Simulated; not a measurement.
# Relaxation of YSi2

Aim: in YSi2, a crystal from a database, its volume scaled a little, relax cell and atoms, then read levels, charges and fields where it ends.

Computed, not measured: unnamed code, DFT, PBE, no spin polarisation, plane waves, PAW.

## (1) The cell

Symmetry: P6/mmm, No. 191, hexagonal system. Conventional cell: a = 3.890 Å, b = 3.890 Å, c = 4.205 Å, α = 90.00°, β = 90.00°, γ = 120.00°. Y (site symmetry 6/mmm) has 12 Si at 3.08 Å as nearest neighbours. Around Si (site symmetry -6m2) lie 3 Si at 2.25 Å and 6 Y at 3.08 Å.

Coordinates:

```
CELL_PARAMETERS angstrom
3.88989 0.00000 0.00000
-1.94494 3.36875 0.00000
0.00000 0.00000 4.20474
ATOMIC_POSITIONS crystal
Y 0.00000 0.00000 0.00000
Si 0.33330 0.66670 0.50000
Si 0.66660 0.33330 0.50000
```

The first density is read from a saved solution for the starting cell.

## (2) The walk to rest

File input.yaml:

```yaml
crystal:
  lattice:
    - [3.889889, 0.0, 0.0]
    - [-1.944945, 3.368746, 0.0]
    - [0.0, 0.0, 4.204737]
  atoms:
    - { symbol: "Y", position: [0.0, 0.0, 0.0] }
    - { symbol: Si, position: [0.3333, 0.6667, 0.5] }
    - { symbol: Si, position: [0.6666, 0.3333, 0.5] }
  symmetry: { tolerance: 0.0003 }
kpoints:
  mp_grid: { grid: [10, 10, 8], shift: [0, 0, 0] }
magnetization:
  spin_polarized: false
scf:
  occupations: { method: fermi_dirac }
  lower_state_search: "off"
hamiltonian:
  pseudopotentials: { kind: paw }
  xc: pbe
basis:
  ecutwfc: 420
  fft_grid_basis: typed
relax:
  max_steps: 80
  cell: { p_target: 0.0 }
  f_tol: 0.03
output:
  forces: true
  stress: true
  eigenvalues: true
  bader: true
  populations: true
  elf: true
  write_potential: true
  volumetric_format: npy
  dos:
    e_range: [-12, 8]
    de: 0.05
    projected: { site_lists: { Si: [Si], "Y": ["Y"] } }
  write_density: true
checkpoint:
  read: saved_state
```

On the command line:

```console
dft run input.yaml --threads 2 --pin off --max-ram 2560MiB --backend cpu --events-out ev --progress --plain --runs-dir out
```

The log of the run, cut to the lines that bear on the results:

```text
Warning: the atoms were moved onto the symmetric positions of the space group found under crystal.symmetry.tolerance 3.0e-4 (fractional; no operation is sought that the atoms, as they stand in a round, miss by more than twice it, and no atom is moved by as much as it), and the run uses [...]
Warning: checkpoint.read: basis.xc_grid differs: saved 1, current 2 (points along each axis for each point of the dense box; where the key is left out runs that use forces, runs that use the stress, dielectric runs by a finite field, finite-displacement phonons, runs of [...]
Warning: RAYON_NUM_THREADS=2 ignored (pool sized by the plan → 2); use --threads N
[...]
Pseudopotentials: kind: paw
Pseudopotential: Y, paw, valence charge 11, recommended cutoff 420 eV (normal), Y.paw
Pseudopotential: Si, paw, valence charge 4, recommended cutoff 420 eV (normal), Si.paw
Functional definition: PBE
[...]
Crystal: 3 atoms, lattice volume = 55.099 Å³
Basis set: ecut = 420 eV, 1107 PW (Γ), exchange–correlation on 54×54×60 points (8 copies of the dense FFT grid, shifted against one another)
Bands: 14, of which v1, the nominal top of the filled ones, is band 10 counted from 1 (9 counted from 0)
Symmetry: 24 space group operations
Space group: P6/mmm (ITA 191), of the structure as read, at distance tolerance 1.1e-3 Å
k-points: 70 of 800
[...]
SCF iter   1: F=—  HF=-5121.705429 eV  |F-HF|=—  |Δ(HF+E_count)|=         —  Δρ=1.42e-3  dr2=1.03e-3  ethr=4.46e-6  ⟨swp⟩=2.0  Hψ=7693  notcnv=0
[...]
relax step   1: F+E_penalty+E_count = -5121.70540086 eV  Δ(F+E_penalty+E_count) = +0.000e0 eV  max|allowed force component| = 7.401e-17 eV/Å  Δτ_max = 0.0000 Å  P = +6.408 GPa  Ω = 55.099 Å³  (5 SCF iters, dr2 threshold 1.00e-7 eV, accepted)
[...]
relax step   2: F+E_penalty+E_count = -5121.87958431 eV  Δ(F+E_penalty+E_count) = -1.742e-1 eV  max|allowed force component| = 1.419e-16 eV/Å  Δτ_max = 0.0000 Å  P = +3.951 GPa  Ω = 55.563 Å³  energy of the carried Pulay correction = -1.001e-4 eV  (6 SCF iters, dr2 threshold 3.00e-7 eV, accepted)
[...]
SCF iter   3: F=—  HF=-5121.921194 eV  |F-HF|=—  |Δ(HF+E_count)|=   1.67e-4  Δρ=1.06e-4  dr2=1.34e-5  ethr=2.68e-6  ⟨swp⟩=2.2  Hψ=1385  notcnv=0
```

## (3) The log goes on

The log, continued, cut to the lines that bear on the results:

```text
SCF iter   4: F=—  HF=-5121.921224 eV  |F-HF|=—  |Δ(HF+E_count)|=   3.04e-5  Δρ=4.55e-5  dr2=2.11e-6  ethr=7.05e-8  ⟨swp⟩=2.2  Hψ=1572  notcnv=0
[...]
relax step   3: F+E_penalty+E_count = -5121.92122384 eV  Δ(F+E_penalty+E_count) = -4.164e-2 eV  max|allowed force component| = 1.234e-16 eV/Å  Δτ_max = 0.0000 Å  P = -0.294 GPa  Ω = 57.995 Å³  energy of the carried Pulay correction = -4.296e-4 eV  (5 SCF iters, dr2 threshold 3.00e-7 eV, accepted)
[...]
relax step   5: F+E_penalty+E_count = -5121.92423655 eV  Δ(F+E_penalty+E_count) = -2.675e-5 eV  max|allowed force component| = 2.837e-16 eV/Å  Δτ_max = 0.0000 Å  P = +0.001 GPa  Ω = 57.692 Å³  energy of the carried Pulay correction = -3.981e-4 eV  (3 SCF iters, dr2 threshold 5.77e-8 eV, accepted)
[...]
--- Relaxed structure (5 steps of the walk, 5 accepted, 1 SCFs on fresh bases) ---
  F+E_penalty+E_count = -5121.92523872 eV   max|allowed force component| = 3.639e-16 eV/Å   (the final SCF, on the basis selected at the relaxed cell)
  cell:  # Å, volume = 57.6916 Å³
    - [4.104658457475429, 3.0461338361294037e-7, 0.0]
    - [-2.052329492540643, 3.554738345725677, 0.0]
    - [0.0, 0.0, 3.953921197095378]
  atoms:
    - { symbol: Y, position: [-1.6960987735820107e-17, 5.765691424897854e-34, 0.0] }
    - { symbol: Si, position: [0.3333333333333332, 0.6666666666666665, 0.5] }
    - { symbol: Si, position: [0.6666666666666666, 0.3333333333333333, 0.5] }
--- Löwdin populations: 3 sites ---
  site symbol       q [e]
     0      Y     10.6271
     1     Si      4.1025
     2     Si      4.1025
  spilling = 0.008836 (of n_electrons = 19.000000)
--- Bader charges: 3 sites ---
  site symbol  charge [e]  shift [e]
     0      Y      1.5339     0.0000
     1     Si     -0.7670     0.0000
     2     Si     -0.7670     0.0000
  estimated error of the sums over rays = 4.6e-4 e
```

Wall time 14 s (2 threads of Arm Neoverse V2, shared host); peak memory 0.37 GiB.

The steps of the relaxation:

```
step  energy from step 1 (eV/cell)  largest force component (eV/Å)  pressure (GPa)  volume (Å³)
   1                        0.0000                          0.0000            6.41        55.10
   2                       -0.1742                          0.0000            3.95        55.56
   3                       -0.2158                          0.0000           -0.29        58.00
   4                       -0.2188                          0.0000            0.07        57.64
   5                       -0.2188                          0.0000            0.00        57.69
   6                       -0.2198                          0.0000            0.02        57.69
```

Step 1 is the start. Step 6 repeats the geometry before on a plane-wave basis chosen anew for that cell, so the energy can jump there without any move; the table keeps such jumps.

| input's cell | before | after | change |
| --- | --- | --- | --- |
| a (Å) | 3.890 | 4.105 | +5.5 % |
| b (Å) | 3.890 | 4.105 | +5.5 % |
| c (Å) | 4.205 | 3.954 | -6.0 % |
| volume (Å³/atom) | 18.37 | 19.23 | +4.7 % |

## (4) States by energy

States per cell by energy window, from dos.tsv and pdos.tsv (tetrahedra; eV from the Fermi level):

```
from    to  total  Si s  Si p   Y d
-8.0  -7.0   0.69  0.30  0.30  0.08
-7.0  -6.0   0.39  0.15  0.18  0.05
-6.0  -5.0   0.62  0.09  0.42  0.07
-5.0  -4.0   1.58  0.07  1.24  0.18
-4.0  -3.0   1.39  0.02  1.10  0.19
-3.0  -2.0   1.50  0.02  0.94  0.49
-2.0  -1.0   1.10  0.06  0.42  0.58
-1.0   0.0   1.16  0.24  0.43  0.39
 0.0   1.0   1.49  0.24  0.55  0.55
```

The bands computed are complete only to about 2.0 eV above the Fermi level.

## (5) How the electrons are shared

Gathered by element (positive charge: electrons given up): Löwdin charges also hold the electrons that the projection spills.

```
element  atoms  Bader charge (e)  Bader volume (Å³)  Löwdin charge (e)
      Y      1             +1.53               16.0              +0.37
     Si      2             -0.77               20.9              -0.10
```

Löwdin charges rest on a small set of atomic orbitals that misses 0.9 % of the electrons, so they need not add up to the cell's charge and can differ from Bader's even in sign.

## (6) Real-space fields

Maps in the plane spanned by a and b at height 0.500 along c (axes of the input's cell), one cell: a runs left to right (12 points from zero), b bottom to top (12 points), 120° apart. Near the nuclei they are pseudo-fields.

Valence density. Ten steps from '0' (0.05 e/Å³) to '9' (0.47 e/Å³), finer at the low end (step k begins (100^(k/10) - 1)/99 of the way up):
```
567899998765
678999998766
789977998777
899707998888
999779999999
999999999999
999999997799
888889970799
777789977998
666789999987
556789999876
556789998765
```

ELF. Ten even steps from '0' (0.24) to '9' (0.79):
```
013689986310
136754576311
467200276433
785060587666
994004998778
995259995259
987789940049
766678506058
433467200276
111367545763
001368998631
001479997410
```

Atoms within 0.2 Å of the plane, in fractions of a and b: Si at (0.33, 0.67), Si at (0.67, 0.33).

Along short contacts, where the density is least:

```
contact  length (Å)  minimum at (fraction)  density (e/Å³)  ELF
Si2–Si3       2.370             none clear               –    –
```

## (7) Outcome

| quantity | value |
| --- | --- |
| moves | 4 |
| energy gained | 72.9 meV/atom |
| largest move | 0.00 Å |
| space group (0.01 Å), before / after | P6/mmm / P6/mmm |
| cell | a = 4.105 Å, b = 4.105 Å, c = 3.954 Å, α = 90.00°, β = 90.00°, γ = 120.00° |
| volume | 19.23 Å³/atom (+4.7 %) |
| pressure at the end | 0.02 GPa |
| formation energy (elements from separate runs) | -0.54 eV/atom |
| character | metal |
| density of states, mean within 0.25 eV of the Fermi level | 1.9 per eV per cell |
| Bader charges | Y +1.53, Si -0.77 e |

What this shows: The volume grew by 4.7 %, and the atoms end where they began within the cell; the energy fell by 72.9 meV per atom. The shape changed more than that tells: the edges moved by +6, +6, -6 %. With 24 symmetry operations imposed, the end may be a saddle point towards distortions that break them. It is a metal; within 0.25 eV of the Fermi level the density of states averages 1.9 per eV per cell, mostly Si p (38 %), Y d (34 %) and Si s (18 %). Y loses most charge (+1.53 e on average) and Si gains most (-0.77 e). Against the elements' reference phases (Y hcp, Si diamond; separate runs with the same functional) the formation energy is -0.54 eV per atom, a bound cell by that test.
